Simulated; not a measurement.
# AgAu: the effect of target pressure

Crystal: AgAu.

```
CELL_PARAMETERS angstrom
2.93517 0.00000 0.00000
-1.46758 2.54193 0.00000
0.00000 0.00000 4.69691
ATOMIC_POSITIONS crystal
Au 0.66667 0.33333 0.00000
Ag 0.00000 0.00000 0.50000
```

The cell comes from a database or a generator and needn't be the stable form of this composition.

Alike in all runs:

| Item | Value |
| --- | --- |
| Program | unnamed code |
| Task | relaxation of cell and atoms |
| Functional | r2SCAN |
| Potentials or basis | built-in PAW |
| Cutoff | 500 eV (not typed: the program's choice for these potentials) |
| k mesh | 10 × 10 × 6 |
| Occupations | fermi-dirac, width 0.05 eV |
| Spin | no spin polarisation |

Each run relaxes the cell or the atoms first.

One run gave: relaxed volume 17.20 Å³/atom. Which target pressure did it use?
A. 10 GPa
B. 30 GPa
C. 0 GPa
D. 5 GPa
E. 2 GPa

E.

| target pressure | relaxed volume (Å³/atom) |
| --- | --- |
| 0 GPa | 17.46 |
| 2 GPa | 17.20 |
| 5 GPa | 16.84 |
| 10 GPa | 16.34 |
| 20 GPa | 15.56 |
| 30 GPa | 14.96 |

Caveats: the plane-wave basis is chosen anew once the cell has moved, so the energies of steps on either side of that aren't comparable; the PAW data sets come from PBE, with cores solved anew for the run's functional, which leaves a small shift of forces and pressure.

Timing: 6 timed runs behind this (r2SCAN cell relaxation; inputs of 2 atoms) needed 26 to 38 s of wall time each (median 37 s), on 2 threads of Arm Neoverse V1. Launch command: `dft run input.yaml --threads 2 --pin off --max-ram 5632MiB --backend cpu --events-out ev --progress --plain --runs-dir out`. The hosts were shared with other jobs. The program was a development build.
